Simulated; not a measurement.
# Cr (Im-3m): relaxation of cell and atoms with PBEsol+D3(BJ)

Aim: the relaxation of cell and atoms of Cr with PBEsol+D3(BJ).

All numbers are computed with an electronic-structure code; they aren't measurements. Logs are shortened: lines on timing, memory, paths and dates and some standing lists are left out, and cuts for length are marked.

### 1 The crystal as given

Symmetry: Im-3m, No. 229, cubic system. Conventional cell: a = 2.969 Å, b = 2.969 Å, c = 2.969 Å, α = 90.00°, β = 90.00°, γ = 90.00°. Around Cr (site symmetry m-3m) lie 8 Cr at 2.57 Å.

### 2 Relaxation of cell and atoms, PBEsol+D3(BJ), collinear spin, ferromagnetic start

File input.yaml:

```yaml
crystal:
  lattice:
    - [-1.4844496776, 1.4844496776, 1.4844496776]
    - [1.4844496776, -1.4844496776, 1.4844496776]
    - [1.4844496776, 1.4844496776, -1.4844496776]
  atoms:
    - { symbol: Cr, position: [0.0, 0.0, 0.0], spin: 3.0 }
kpoints:
  mp_grid: { grid: [12, 12, 12] }
scf:
  occupations: { method: fermi_dirac, width: 0.05 }
hamiltonian:
  xc: pbesol
  dispersion: d3bj
  pseudopotentials: { kind: all_electron, lapw: { basis_error: 0.001 } }
magnetization:
  spin_polarized: true
output:
  forces: true
  stress: true
relax:
  f_tol: 0.02
  max_steps: 60
  cell: {}
```

Potentials or basis: all-electron LAPW, scalar-relativistic.

Started as:

```sh
$ dft run input.yaml --threads 2 --pin off --max-ram 6144MiB --backend cpu --events-out ev --progress --plain --runs-dir out
```

Log:

```text
Warning: RAYON_NUM_THREADS=2 ignored (pool sized by the plan → 2); use --threads N
The last accepted step is kept in <dir> (removed where the run ends without a failure and the disk answers)
LAPW: plane waves up to 8.842 Å⁻¹, error target 1.0e-3 eV per atom; small_component_spin mean_spin; Cr in spheres of 1.247 Å, 14 of its electrons in bands, Dirac shells [] (how accurate: hamiltonian.pseudopotentials.lapw.basis_error, Limitations)
Engine: dft, aarch64-unknown-linux-gnu
Pseudopotentials: kind: all_electron
Pseudopotential: Cr, LAPW, valence charge 14, lapw/all_electron/scalar/gaussian/Cr, Koelling and Harmon's equation, gaussian nucleus
Functional definition: PBEsol
  exchange = pbesol_x
  correlation = pbesol_c
Crystal: 1 atoms, lattice volume = 13.084 Å³
Basis set: ecut = 297.8607655429274 eV, 141 PW (Γ), exchange–correlation at level 2
Bands: 13, of which v1, the nominal top of the filled ones, is band 7 counted from 1 (6 counted from 0)
Symmetry: 48 space group operations
Space group: Im-3m (ITA 229), of the structure as read, at distance tolerance 2.4e-5 Å
Magnetic group: BNS 229.140 (UNI 1642), of the structure as read, at distance tolerance 2.4e-5 Å
k-points: 72 of 1728
Non-local potential: Cr, projectors of the file, none
Initial density: superposition of atomic densities (chi_scale 0.1, normalization cell)
Starting moments: Σ|m| = 3 μB on 1 of 1 site
Initial wavefunctions: plane waves of lowest kinetic energy (no species holds an atomic orbital)
Functional: x = pbesol(κ = 0.804, μ = 0.12345679012345678), c = pbesol(β = 0.046)
iter 1 solved again at ethr=1.58e-3 eV; its pass at ethr=1.00e-1 eV (dr2=2.22e-1 eV) is discarded
SCF iter   1: F=—  HF=-28565.522519 eV  |F-HF|=—  |Δ(HF+E_count)|=         —  Δρ=5.51e-2 (↑5.51e-2 ↓3.81e-2)  dr2=2.22e-1  dr2_m=1.86e-1  M=2.052 μB ∫|m|=2.052 μB  β_m=0.30  ethr=1.58e-3  ⟨swp⟩=2.0  Hψ=12287  notcnv=0
Mixer restart at iter 1: flushing history
preconditioner: auto → none  [metal: Δε(μ)=0.000 eV  Ē_g=11.325 eV  σ=0.050 eV  W_gap=0.00  n_scr=0 (ndim 8)  ℏωp=25.1 eV  f_vac=0.000  D(μ)=2.14/eV (n_scr^D=42)]
SCF iter   2: F=—  HF=-28567.697379 eV  |F-HF|=—  |Δ(HF+E_count)|=         —  Δρ=1.19e-1 (↑1.19e-1 ↓1.10e-1)  dr2=2.81e-2  dr2_m=1.56e0  M=0.134 μB ∫|m|=0.139 μB  β_m=1.00  ethr=1.58e-3  ⟨swp⟩=2.1  Hψ=5634  notcnv=0
Mixer restart at iter 2: flushing history
SCF iter   3: F=—  HF=-28567.375033 eV  |F-HF|=—  |Δ(HF+E_count)|=   3.22e-1  Δρ=6.63e-3 (↑6.63e-3 ↓6.46e-3)  dr2=8.44e-3  dr2_m=2.00e-3  M=0.028 μB ∫|m|=0.031 μB  β_m=0.30  ethr=3.57e-4  ⟨swp⟩=3.0  Hψ=6391  notcnv=0
SCF iter   4: F=—  HF=-28567.408904 eV  |F-HF|=—  |Δ(HF+E_count)|=         —  Δρ=4.53e-3 (↑4.53e-3 ↓4.47e-3)  dr2=3.42e-3  dr2_m=1.16e-3  M=0.021 μB ∫|m|=0.024 μB  β_m=0.55  ethr=6.03e-5  ⟨swp⟩=2.1  Hψ=5053  notcnv=0
the basis was enlarged: its passes take 581.0 KiB over the memory plan, 2 of 2 planned eigensolver slots
SCF iter   5: F=—  HF=-28567.441671 eV  |F-HF|=—  |Δ(HF+E_count)|=   3.28e-2  Δρ=1.56e-3 (↑1.44e-3 ↓1.56e-3)  dr2=4.50e-4  dr2_m=1.01e-4  M=0.007 μB ∫|m|=0.009 μB  β_m=0.50  ethr=2.44e-5  ⟨swp⟩=2.3  Hψ=4963  notcnv=0
iter 6 solved again at ethr=1.24e-9 eV; its pass at ethr=3.22e-6 eV (dr2=1.73e-7 eV) is discarded
SCF iter   6: F=—  HF=-28567.444231 eV  |F-HF|=—  |Δ(HF+E_count)|=   2.56e-3  Δρ=2.54e-4 (↑2.52e-4 ↓2.54e-4)  dr2=1.80e-7  dr2_m=7.59e-6  M=0.002 μB ∫|m|=0.003 μB  β_m=0.75  ethr=1.24e-9  ⟨swp⟩=3.4  Hψ=8977  notcnv=0
SCF iter   7: F=—  HF=-28567.444265 eV  |F-HF|=—  |Δ(HF+E_count)|=   3.44e-5  Δρ=8.86e-5 (↑7.01e-5 ↓8.86e-5)  dr2=8.88e-8  dr2_m=7.31e-7  M=0.001 μB ∫|m|=0.001 μB  β_m=0.81  ethr=1.24e-9  ⟨swp⟩=3.0  Hψ=5251  notcnv=0
SCF iter   8: F=—  HF=-28567.444269 eV  |F-HF|=—  |Δ(HF+E_count)|=   3.78e-6  Δρ=3.24e-5 (↑2.38e-5 ↓3.24e-5)  dr2=1.33e-8  dr2_m=9.19e-8  M=0.000 μB ∫|m|=0.000 μB  β_m=0.91  ethr=6.34e-10  ⟨swp⟩=3.0  Hψ=5206  notcnv=0
SCF iter   9: F=—  HF=-28567.444270 eV  |F-HF|=—  |Δ(HF+E_count)|=   5.09e-7  Δρ=2.24e-6 (↑2.24e-6 ↓4.84e-7)  dr2=5.40e-10  dr2_m=1.11e-10  M=-0.000 μB ∫|m|=0.000 μB  β_m=0.88  ethr=9.50e-11  ⟨swp⟩=3.0  Hψ=5244  notcnv=0
SCF iter  10: F=—  HF=-28567.444270 eV  |F-HF|=—  |Δ(HF+E_count)|=   2.50e-9  Δρ=1.29e-7 (↑1.28e-7 ↓1.29e-7)  dr2=2.30e-12  dr2_m=1.20e-12  M=0.000 μB ∫|m|=0.000 μB  β_m=0.94  ethr=3.86e-12  ⟨swp⟩=2.5  Hψ=4967  notcnv=0
[... 18 lines left out ...]
the starting moments were not kept: the SCF closed with an absolute magnetisation of 6.6e-9 μB, where they sum to 3 μB in size (1 site). That is at most 0.1 of that sum. Measured as dr2_m measures the in/out step, that magnetisation stands 4.0e-18 eV from none, at or under the dr2_threshold of 1.0e-7 eV: it is no larger than a step whose dr2_m would equal this threshold.
SCF 2 converged in 6 iterations: F = -28567.736418 eV  dr2 = 2.14e-11
relax step   2: F+E_penalty+E_count = -28567.73641765 eV  Δ(F+E_penalty+E_count) = -2.921e-1 eV  max|allowed force component| = 0.000e0 eV/Å  Δτ_max = 0.0000 Å  P = -10.102 GPa  Ω = 11.263 Å³  (6 SCF iters, accepted)
Crystal: 1 atoms, lattice volume = 10.709 Å³
Basis set: ecut = 340.41834392691464 eV, 141 PW (Γ), exchange–correlation at level 2
iter 1 solved again at ethr=4.99e-8 eV; its pass at ethr=1.00e-1 eV (dr2=6.99e-6 eV) is discarded
SCF iter   1: F=—  HF=-28567.747839 eV  |F-HF|=—  |Δ(HF+E_count)|=         —  Δρ=2.43e-4 (↑2.43e-4 ↓2.43e-4)  dr2=6.63e-6  dr2_m=1.57e-16  M=0.000 μB ∫|m|=0.000 μB  β_m=0.65  ethr=4.99e-8  ⟨swp⟩=5.0  Hψ=13135  notcnv=0
preconditioner: auto → none  [insulator: Δε(μ)=0.153 eV  Ē_g=12.517 eV  σ=0.050 eV  W_gap=0.63  n_scr=0 (ndim 8)  ℏωp=27.8 eV  f_vac=0.000  D(μ)=0.37/eV (n_scr^D=0)  ε∞_Penn≈5.9]
[... 26 lines left out ...]
SCF iter   1: F=—  HF=-28567.749625 eV  |F-HF|=—  |Δ(HF+E_count)|=         —  Δρ=4.47e-6 (↑4.47e-6 ↓4.47e-6)  dr2=2.54e-9  dr2_m=1.97e-17  M=0.000 μB ∫|m|=0.000 μB  β_m=0.65  ethr=1.15e-10  ⟨swp⟩=5.0  Hψ=11764  notcnv=0
preconditioner: auto → none  [insulator: Δε(μ)=0.154 eV  Ē_g=12.387 eV  σ=0.050 eV  W_gap=0.63  n_scr=0 (ndim 8)  ℏωp=27.6 eV  f_vac=0.000  D(μ)=0.38/eV (n_scr^D=0)  ε∞_Penn≈6.0]
SCF iter   2: F=—  HF=-28567.749625 eV  |F-HF|=—  |Δ(HF+E_count)|=   8.12e-9  Δρ=3.90e-6 (↑3.90e-6 ↓3.90e-6)  dr2=3.78e-9  dr2_m=2.87e-18  M=0.000 μB ∫|m|=0.000 μB  β_m=0.40  ethr=1.81e-11  ⟨swp⟩=3.0  Hψ=5579  notcnv=0
iter 3 solved again at ethr=1.18e-12 eV; its pass at ethr=1.81e-11 eV (dr2=1.65e-10 eV) is discarded
SCF iter   3: F=-28567.749625 eV  HF=-28567.749625 eV  |F-HF|=6.81e-9  |Δ(HF+E_count)|=   2.29e-8  Δρ=1.16e-6 (↑1.16e-6 ↓1.16e-6)  dr2=1.64e-10  dr2_m=1.39e-18  M=0.000 μB ∫|m|=0.000 μB  ethr=1.18e-12  ⟨swp⟩=2.0  Hψ=8378  notcnv=0
the starting moments were not kept: the SCF closed with an absolute magnetisation of 1.0e-9 μB, where they sum to 3 μB in size (1 site). That is at most 0.1 of that sum. Measured as dr2_m measures the in/out step, that magnetisation stands 2.4e-19 eV from none, at or under the dr2_threshold of 1.0e-7 eV: it is no larger than a step whose dr2_m would equal this threshold.
SCF 5 converged in 3 iterations: F = -28567.749625 eV  dr2 = 1.64e-10
relax step   5: F+E_penalty+E_count = -28567.74962466 eV  Δ(F+E_penalty+E_count) = -7.048e-6 eV  max|allowed force component| = 0.000e0 eV/Å  Δτ_max = 0.0000 Å  P = -0.006 GPa  Ω = 10.857 Å³  (3 SCF iters, accepted)
iter 1 solved again at ethr=3.10e-12 eV; its pass at ethr=1.00e-1 eV (dr2=4.33e-10 eV) is discarded
SCF iter   1: F=—  HF=-28567.749624 eV  |F-HF|=—  |Δ(HF+E_count)|=         —  Δρ=1.38e-6 (↑1.38e-6 ↓1.38e-6)  dr2=4.33e-10  dr2_m=1.97e-18  M=0.000 μB ∫|m|=0.000 μB  β_m=0.65  ethr=3.10e-12  ⟨swp⟩=3.2  Hψ=9539  notcnv=0
iter 2 solved again at ethr=1.00e-12 eV; its pass at ethr=3.09e-12 eV (dr2=2.28e-11 eV) is discarded
SCF iter   2: F=—  HF=-28567.749624 eV  |F-HF|=—  |Δ(HF+E_count)|=   6.42e-9  Δρ=3.61e-7 (↑3.61e-7 ↓3.61e-7)  dr2=2.27e-11  dr2_m=4.10e-19  M=0.000 μB ∫|m|=0.000 μB  β_m=0.65  ethr=1.00e-12  ⟨swp⟩=2.0  Hψ=8638  notcnv=0
SCF iter   3: F=-28567.749624 eV  HF=-28567.749624 eV  |F-HF|=3.13e-10  |Δ(HF+E_count)|=   2.74e-9  Δρ=5.61e-7 (↑5.61e-7 ↓5.61e-7)  dr2=7.54e-11  dr2_m=6.80e-21  M=0.000 μB ∫|m|=0.000 μB  ethr=1.00e-12  ⟨swp⟩=3.0  Hψ=5203  notcnv=0
the starting moments were not kept: the SCF closed with an absolute magnetisation of 9.3e-11 μB, where they sum to 3 μB in size (1 site). That is at most 0.1 of that sum. Measured as dr2_m measures the in/out step, that magnetisation stands 9.4e-22 eV from none, at or under the dr2_threshold of 1.0e-7 eV: it is no larger than a step whose dr2_m would equal this threshold.
SCF 6 converged in 3 iterations: F = -28567.749624 eV  dr2 = 7.54e-11
relax step   6: F+E_penalty+E_count = -28567.74962379 eV  Δ(F+E_penalty+E_count) = +8.721e-7 eV  max|allowed force component| = 0.000e0 eV/Å  Δτ_max = 0.0000 Å  P = -0.006 GPa  Ω = 10.857 Å³  stress off target by 5.50e-3 GPa  SCF on the basis re-selected at this cell (its energy is not comparable with the rows above)  (3 SCF iters)
basis re-selected at this cell: Δ(F+E_penalty+E_count) = +8.721e-7 eV, ΔP = +0.001 GPa vs the last step (what re-selecting the basis moved, after the strain that the cell walked since its last selection, with what the two solves' SCF thresholds leave and, on support functions, any second-order correction that the steps lacked; it is no measure of the basis error at this ecutwfc). This SCF's stress stands 5.50e-3 GPa from its target on what of the cell is left free (relax.cell.stress_tol is 5.00e-2 GPa) and its largest allowed force component is 0.00e0 eV/Å (relax.f_tol is 2.00e-2 eV/Å): within both
SCF converged after 3 iterations
Magnetization: 0.0000 μB (7.0000 up, 7.0000 down)
Absolute magnetization: 0.0000 μB (∫|ρ↑−ρ↓|)
Spin contamination: 0.0000 ħ² per cell (⟨S²⟩ above its minimum at these occupations)
Per-site moments (μB) at R_I (Å): [(-7.549516567451064e-13, 1.1718039020392934)]
Free energy (F): -28567.749624 eV
Harris-Foulkes:  -28567.749624 eV  (|F-HF|=3.13e-10)
Internal energy: -28567.746121 eV  (E = F + TS)
E sigma→0 (E₀):  -28567.747872 eV
Entropy (-TS):   -0.003503 eV (-3.503 meV/atom)
Fermi energy:    21.302880 eV
--- Per-component energies (eV) ---
  E_band       = -117.807033
  E_kinetic    = 28897.882171
  E_xc         = -1299.567635
  E_electrostatic = -56165.572688  (all electrons and nuclei)
  E_disp       = -0.487970  (pairwise vdW)
  E_smearing   = -0.003503  (= −TS)
  E_closure    = 0.000000  (closes the sum)
  E_atoms      = -28556.990232  (free atoms, spherical and without spin; not in F)
  Σ components = -28567.749624   (vs F -28567.749624, Δ=0.00e0)
  Basis errors (estimates in eV, not in F): energy 2.7e-4 per atom: plane waves 2.4e-4 (1.3e-4 summed), levels above the bands 1.7e-118, relativity 7.2e-9, radial functions 2.7e-5, core shells 4.7e-7; eigenvalues (radial functions only) 1.4e-6; not estimated: angular momenta, meshes, grids; target (lapw.basis_error) 1.0e-3; muffin-tin radii Cr 1.172 Å
--- Forces (eV/Å), atoms counted from 1 ---
  atom   1  Cr    -0.00000000    -0.00000000    -0.00000000
  max |Σ_I F_I| component: 3.29e-32 eV/Å
--- Stress (GPa, compression-positive) ---
       -0.005505      -0.000000      -0.000000
       -0.000000      -0.005505       0.000000
       -0.000000       0.000000      -0.005505
  P = ⅓ Tr σ = -0.0055 GPa (-0.055 kbar)
--- Relaxed structure (5 steps of the walk, 5 accepted, 1 SCFs on fresh bases) ---
  F+E_penalty+E_count = -28567.74962379 eV   max|allowed force component| = 0.000e0 eV/Å   (the final SCF, on the basis selected at the relaxed cell)
  cell:  # Å, volume = 10.8572 Å³
    - [-1.3949305327032822, 1.3949305327032822, 1.3949305327032822]
    - [1.3949305327032822, -1.3949305327032822, 1.3949305327032822]
    - [1.3949305327032822, 1.3949305327032822, -1.3949305327032822]
  atoms:
    - { symbol: Cr, position: [0.0, 0.0, 0.0] }
```

Wall time 24 s (2 threads of Arm Neoverse V1, shared host); peak memory 0.34 GiB.

Results:

* Free energy: -28567.7496 eV
* Relaxed volume: 10.86 Å³/atom
* Relaxed cell: a = 2.416 Å, b = 2.416 Å, c = 2.416 Å, α = 109.47°, β = 109.47°, γ = 109.47°
* Space group after relaxing (to 0.05 Å): Im-3m (No. 229)
* Energy gained by relaxing: 305.4 meV/atom
* Ionic steps: 6
* Pressure after relaxing: 0.0 GPa
* Net moment: 0.00 μB per cell
* Absolute moment: 0.00 μB per cell

Step by step:
| step | energy change (eV) | largest force (eV/Å) | volume (Å³) |
| --- | --- | --- | --- |
| 1 | 0.0000 | 0.0000 | 13.08 |
| 2 | -0.2921 | 0.0000 | 11.26 |
| 3 | -0.3034 | 0.0000 | 10.71 |
| 4 | -0.3053 | 0.0000 | 10.87 |
| 5 | -0.3054 | 0.0000 | 10.86 |
| 6 | -0.3054 | 0.0000 | 10.86 |

Final structure:
```cif
data_structure
_symmetry_space_group_name_H-M 'P 1'
_symmetry_Int_Tables_number 1
_cell_length_a 2.4161
_cell_length_b 2.4161
_cell_length_c 2.4161
_cell_angle_alpha 109.471
_cell_angle_beta 109.471
_cell_angle_gamma 109.471
_cell_volume 10.86
loop_
_atom_site_label
_atom_site_type_symbol
_atom_site_fract_x
_atom_site_fract_y
_atom_site_fract_z
_atom_site_occupancy
Cr1 Cr 0.00000 0.00000 0.00000 1
```

Caveat: the volume moved by over 15 %; the starting moments collapsed, and a magnetic state may lie lower; the starting moments weren't kept.
